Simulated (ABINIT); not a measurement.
## Li2O in ABINIT: the effect of target pressure

Crystal: Li2O.

```
O Li
1.0
     0.00000    2.32685    2.32685
     2.32685    0.00000    2.32685
     2.32685    2.32685    0.00000
O Li
1 2
Direct
  0.00000 0.00000 0.00000
  0.25000 0.25000 0.25000
  0.75000 0.75000 0.75000
```

The cell comes from a database or a generator and needn't be the stable form of this composition.

Alike in all runs:

```yaml
Program: ABINIT 10.8.3 (patched build)
Task: relaxation of cell and atoms
Functional: PBE
Potentials_or_basis: JTH PAW PBE v2.0
Cutoff: 626 eV
k_mesh: 10 × 10 × 10
Occupations: fermi-dirac, width 0.05 eV
Spin: no spin polarisation
```

Each run relaxes the cell or the atoms first.

```tsv
target pressure	relaxed volume (Å³/atom)	gap on the mesh (eV)
0 GPa	8.30	4.95
5 GPa	7.84	5.06
10 GPa	7.49	5.15
20 GPa	6.94	5.29
30 GPa	?	?
```

What does the run with target pressure 30 GPa give?

Relaxed volume 6.54 Å³/atom; gap on the mesh 5.40 eV.

Worked out: In Murnaghan's law V^(-B') rises as a straight line in P. The other rows fit best with B' = 3.5, V0 = 8.30 Å³/atom and B0 = 81 GPa, which gives 6.54 Å³/atom at 30 GPa, against the run's 6.54. A parabola through the other rows of the gap on the mesh, of slope 0.0046 eV per GPa there, extrapolates to 5.37 eV, against the run's 5.40.

Caveats: the volume moved by over 15 % (some runs).

A k mesh can miss the band edges.

Time and hardware: 5 timed runs behind this (PBE cell relaxation; inputs of 3 atoms) took 47 to 64 s of wall time each (median 62 s), on one thread of Arm Neoverse V2. Launch command: `abinit run.abi > log 2>&1`. The hosts were shared with other jobs, which can slow a run.
